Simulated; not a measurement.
Crystal: CuO.

```
Cu O
1.0
     0.00000   -2.11656   -2.11656
    -2.11656    0.00000   -2.11656
     2.11656    2.11656   -4.23312
Cu O
2 2
Cartesian
  0.0233 -0.0336 -4.1419
  0.0233 2.0829 -6.2584
  -0.0233 0.0336 -6.4409
  -0.0233 0.0336 -2.2078
```

The cell comes from a database or a generator and needn't be the stable form of this composition.

Program: an electronic-structure code. Alike in all runs: task band structure; potentials or basis built-in PAW; no spin polarisation; cell as given; k mesh 10 × 10 × 6; cutoff (eV) 420; smearing fermi-dirac 0.05 eV.

Problem. Order these runs on this cell by their pressure, lowest first.
A. level PBEsol+U; U Cu d U = 4.5 eV; hubbard projectors ortho-atomic (the default); double counting fll (the default)
B. level PBE
C. level PBE+U; U Cu d U = 5.3 eV; hubbard projectors ortho-atomic (the default); double counting fll (the default)

Solution. A (-1.4 GPa), B (5.6 GPa), C (8.4 GPa).

Caveats: the run has no spin polarisation; U without spin polarisation on a metal has little footing (some runs); the PAW data sets come from PBE, with cores solved anew for the run's functional, which leaves a small shift of forces and pressure (some runs).

Wall times with 4 atoms in the input: PBE band structure, 24 s; PBE+U band structure, 30 s; PBEsol+U band structure, 33 s. They ran on 2 threads of Arm Neoverse V2. Each time covers all that its run computed. The hosts were shared, so the times are rough. The program was a development build.
